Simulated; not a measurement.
Set up this calculation, as the native input.

```
Task                : single point
Functional          : PBE
Potentials or basis : built-in PAW
Cutoff              : 420 eV (not typed: the program's choice for these potentials)
k mesh              : 6 × 6 × 6
Occupations         : fermi-dirac, width 0.05 eV
Spin                : no spin polarisation
```

Crystal: NaIn.

```
In Na
1.0
     0.00000    3.65600    3.65600
     3.65600    0.00000    3.65600
     3.65600    3.65600    0.00000
In Na
2 2
Cartesian
  1.8280 1.8280 1.8280
  0.0000 0.0000 0.0000
  5.4840 5.4840 5.4840
  3.6560 3.6560 3.6560
```

These files were run (other wordings do the same):

input.yaml

```yaml
crystal:
  lattice:
    - [0.0, 3.656, 3.656]
    - [3.656, 0.0, 3.656]
    - [3.656, 3.656, 0.0]
  atoms:
    - { symbol: In, position: [0.25, 0.25, 0.25] }
    - { symbol: In, position: [0.0, 0.0, 0.0] }
    - { symbol: Na, position: [0.75, 0.75, 0.75] }
    - { symbol: Na, position: [0.5, 0.5, 0.5] }
hamiltonian:
  xc: pbe
  pseudopotentials: { kind: paw }
kpoints:
  mp_grid: { grid: [6, 6, 6] }
scf:
  occupations: { method: fermi_dirac, width: 0.05 }
output:
  forces: true
  stress: true
  eigenvalues: true
```

Potentials or basis: built-in PAW.

Command:

```bash
$ dft run input.yaml --threads 2 --pin off --max-ram 5120MiB --backend cpu --events-out ev --progress --plain --runs-dir out
```

It gave:

```json
{
 "Pressure": "1.8 GPa",
 "Band gap on the k mesh": "none (metal or under the smearing width)"
}
```

Wall time 0.86 s on 2 threads of INTEL(R) XEON(R) PLATINUM 8581C CPU @ 2.10GHz (Emerald Rapids) (shared host), peak memory 0.42 GiB.
